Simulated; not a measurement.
The geometry is COD entry 1510853, unchecked; take it as a test cell.

An input for YB₂ and the output that it gave: DFT, PBEsol, all-electron LAPW, scalar-relativistic.

Command: `dft run input.yaml --threads 1 --pin off --max-ram 4096MiB --backend cpu --events-out ev --progress --plain --runs-dir out` The run took 26 s on 1 thread of Arm Neoverse V1, with other jobs on the host, peak memory 0.36 GiB.

```yaml
crystal:
  lattice:
    - [3.3041995067, 0.0, 0.0]
    - [-1.6520997534, 2.861520712, 0.0]
    - [0.0, 0.0, 3.8465]
  atoms:
    - { symbol: "Y", position: [0.0, 0.0, 0.0] }
    - { symbol: B, position: [0.3333333333, 0.6666666667, 0.5] }
    - { symbol: B, position: [0.6666666667, 0.3333333333, 0.5] }
kpoints:
  mp_grid: { grid: [11, 11, 9] }
  band_path:
    path:
      - [0.0, 0.0, 0.0]
      - [0.5, 0.0, 0.0]
      - [0.3333333333, 0.3333333333, 0.0]
      - [0.0, 0.0, 0.0]
      - [0.0, 0.0, 0.5]
      - [0.5, 0.0, 0.5]
      - [0.3333333333, 0.3333333333, 0.5]
      - [0.0, 0.0, 0.5]
      - [0.5, 0.0, 0.5]
    npoints: 14
scf:
  occupations: { method: fermi_dirac, width: 0.03 }
hamiltonian:
  xc: pbesol
  pseudopotentials: { kind: all_electron, lapw: { basis_error: 0.001 } }
output:
  forces: true
  stress: true
  eigenvalues: true
  populations: true
  dos: { projected: true, de: 0.2, e_range: [-14, 8] }
```

The log:

```
Y: projections on atomic orbitals take those of the free atom 1s2 2s2 2p6 3s2 3p6 3d10 4s2 4p6 4d1 5s2, of charge +0.00 (hamiltonian.pseudopotentials.projection_atoms)
B: projections on atomic orbitals take those of the free atom 1s2 2s2 2p1, of charge +0.00 (hamiltonian.pseudopotentials.projection_atoms)
LAPW: plane waves up to 8.221 Å⁻¹, error target 1.0e-3 eV per atom; small_component_spin mean_spin; B in spheres of 0.954 Å, 5 of its electrons in bands, Dirac shells []; Y in spheres of 1.283 Å, 29 of its electrons in bands, Dirac shells []
Engine: dft
Pseudopotentials: kind: all_electron
Pseudopotential: Y, LAPW, valence charge 29, Koelling and Harmon's equation, gaussian nucleus
Pseudopotential: B, LAPW, valence charge 5, Koelling and Harmon's equation, gaussian nucleus
Functional definition: PBEsol
  exchange = pbesol_x
  correlation = pbesol_c
Crystal: 3 atoms, lattice volume = 36.369 Å³
Basis set: ecut = 257.5088227971291 eV, 353 PW (Γ), exchange–correlation at level 2
Bands: 24, of which v1, the nominal top of the filled ones, is band 20 counted from 1 (19 counted from 0)
Symmetry: 24 space group operations
Space group: P6/mmm (ITA 191), of the structure as read, at distance tolerance 3.3e-5 Å
k-points: 80 of 1089
Non-local potential: Y, projectors of the file, none
Non-local potential: B, projectors of the file, none
Initial density: superposition of atomic densities (chi_scale 0.1, normalization cell, long waves kept (reshape's long-wave potential 0.00 eV rms))
Initial wavefunctions: plane waves of lowest kinetic energy (no species holds an atomic orbital)
Functional: x = pbesol(κ = 0.804, μ = 0.12345679012345678), c = pbesol(β = 0.046)
iter 1 solved again at ethr=6.71e-3 eV; its pass at ethr=1.00e-1 eV (dr2=2.62e0 eV) is discarded
SCF iter   1: F=—  HF=-93414.408888 eV  |F-HF|=—  |Δ(HF+E_count)|=         —  Δρ=5.69e-2  dr2=2.62e0  ethr=6.71e-3  ⟨swp⟩=2.0  Hψ=12535  notcnv=0
preconditioner: auto → Kerker (q_TF=auto, 2.760 Å⁻¹)  [metal: Δε(μ)=0.035 eV  Ē_g=15.523 eV  σ=0.030 eV  W_gap=0.27  n_scr=20 (ndim 8)  ℏωp=23.8 eV  f_vac=0.000  D(μ)=1.14/eV (n_scr^D=8)]
SCF iter   2: F=—  HF=-93413.788411 eV  |F-HF|=—  |Δ(HF+E_count)|=   6.20e-1  Δρ=3.39e-2  dr2=9.53e-1  ethr=6.71e-3  ⟨swp⟩=2.1  Hψ=5072  notcnv=0
iter 3 solved again at ethr=2.23e-4 eV; its pass at ethr=2.44e-3 eV (dr2=8.70e-2 eV) is discarded
SCF iter   3: F=—  HF=-93413.530350 eV  |F-HF|=—  |Δ(HF+E_count)|=   2.58e-1  Δρ=9.99e-3  dr2=8.65e-2  ethr=2.23e-4  ⟨swp⟩=2.0  Hψ=9676  notcnv=0  defer=1
SCF iter   4: F=—  HF=-93413.514809 eV  |F-HF|=—  |Δ(HF+E_count)|=         —  Δρ=1.52e-3  dr2=8.16e-4  ethr=2.22e-4  ⟨swp⟩=3.0  Hψ=5871  notcnv=0  defer=1
the basis was enlarged: its passes take 43.9 KiB over the memory plan, 1 of 1 planned eigensolver slots
SCF iter   5: F=—  HF=-93413.512318 eV  |F-HF|=—  |Δ(HF+E_count)|=   2.49e-3  Δρ=1.07e-3  dr2=6.41e-4  ethr=2.09e-6  ⟨swp⟩=2.5  Hψ=5415  notcnv=0
SCF iter   6: F=—  HF=-93413.512255 eV  |F-HF|=—  |Δ(HF+E_count)|=   6.32e-5  Δρ=3.74e-4  dr2=5.82e-5  ethr=1.64e-6  ⟨swp⟩=2.4  Hψ=5280  notcnv=0
SCF iter   7: F=—  HF=-93413.512248 eV  |F-HF|=—  |Δ(HF+E_count)|=   6.80e-6  Δρ=6.43e-5  dr2=1.23e-6  ethr=1.49e-7  ⟨swp⟩=2.9  Hψ=5329  notcnv=0
SCF iter   8: F=—  HF=-93413.512249 eV  |F-HF|=—  |Δ(HF+E_count)|=   3.65e-7  Δρ=1.70e-5  dr2=1.00e-7  ethr=3.15e-9  ⟨swp⟩=2.2  Hψ=5255  notcnv=0
SCF iter   9: F=-93413.512249 eV  HF=-93413.512249 eV  |F-HF|=5.56e-9  |Δ(HF+E_count)|=   1.29e-8  Δρ=3.49e-6  dr2=7.08e-9  ethr=2.57e-10  ⟨swp⟩=3.0  Hψ=5417  notcnv=0
SCF 1 converged in 9 iterations: F = -93413.512249 eV  dr2 = 7.08e-9
NSCF: frozen V_eff on 113 k-points
SCF converged after 9 iterations
Free energy (F): -93413.512249 eV
Harris-Foulkes:  -93413.512249 eV  (|F-HF|=5.56e-9)
Internal energy: -93413.509344 eV  (E = F + TS)
E sigma→0 (E₀):  -93413.510796 eV
Entropy (-TS):   -0.002905 eV (-0.968 meV/atom)
Fermi energy:    13.309092 eV
--- Per-component energies (eV) ---
  E_band       = -4241.880119
  E_kinetic    = 96273.977255
  E_xc         = -3146.811451
  E_electrostatic = -186540.675148  (all electrons and nuclei)
  E_smearing   = -0.002905  (= −TS)
  E_closure    = 0.000000  (closes the sum)
  E_atoms      = -93392.490850  (free atoms, spherical and without spin; not in F)
  Σ components = -93413.512249   (vs F -93413.512249, Δ=0.00e0)
  Basis errors (estimates in eV, not in F): energy 5.1e-4 per atom: plane waves 4.7e-4 (2.7e-4 summed), levels above the bands 2.5e-79, relativity 4.5e-9, radial functions 3.4e-5, core shells 4.2e-12; eigenvalues (radial functions only) 4.3e-6; not estimated: angular momenta, meshes, grids; target (lapw.basis_error) 1.0e-3; muffin-tin radii B 0.954 Å, Y 1.283 Å
--- Forces (eV/Å), atoms counted from 1 ---
  atom   1  Y      0.00000000     0.00000000     0.00000000
  atom   2  B      0.00000000     0.00000000     0.00000000
  atom   3  B     -0.00000000    -0.00000000     0.00000000
  max |Σ_I F_I| component: 1.85e-17 eV/Å
--- Stress (GPa, compression-positive) ---
       -4.286608       0.000000       0.000000
        0.000000      -4.286608       0.000000
        0.000000       0.000000      -3.563067
  P = ⅓ Tr σ = -4.0454 GPa (-40.454 kbar)
--- Band table (eV; the first three rows and the last of 80) ---
  k-point 0: bands = ["-347.5989", "-265.5547", "-265.5429", "-265.5429", "-158.1257", "-158.1201", "-130.4279", "-130.4196", "-130.4196", "-130.4137", "-130.4137", "-27.6644", "-7.8405", "-7.3104", "-7.3104", "2.6769", "12.1290", "12.6069", "12.6069", "12.6562", "18.5419", "18.7213", "18.7213", "19.0727"]
  k-point 1: bands = ["-347.5989", "-265.5547", "-265.5429", "-265.5429", "-158.1256", "-158.1201", "-130.4279", "-130.4196", "-130.4196", "-130.4137", "-130.4137", "-27.6628", "-7.8827", "-7.3081", "-7.3081", "2.8360", "11.2084", "12.6929", "12.6929", "13.5505", "17.9745", "17.9745", "18.4263", "18.4263"]
  k-point 2: bands = ["-347.5989", "-265.5547", "-265.5429", "-265.5429", "-158.1257", "-158.1201", "-130.4279", "-130.4196", "-130.4196", "-130.4137", "-130.4137", "-27.6588", "-7.9868", "-7.3024", "-7.3024", "3.2699", "10.0819", "12.9388", "12.9388", "14.6380", "17.0052", "17.0052", "17.7140", "17.7140"]
  k-point 79: bands = ["-347.5989", "-265.5547", "-265.5429", "-265.5429", "-158.1232", "-158.1226", "-130.4279", "-130.4196", "-130.4196", "-130.4137", "-130.4137", "-27.5065", "-8.1050", "-7.9030", "-7.8334", "6.1028", "6.8781", "10.0387", "12.3370", "12.5489", "19.1869", "20.3185", "20.3780", "21.0373"]
--- Löwdin populations: 3 sites ---
  site symbol       q [e]
     0      Y     38.3211
     1      B      5.3297
     2      B      5.3297
  spilling = 0.000397 (of n_electrons = 49.000000)
```

Spin polarisation is left out, and whether a magnetic state lies lower isn't shown here.
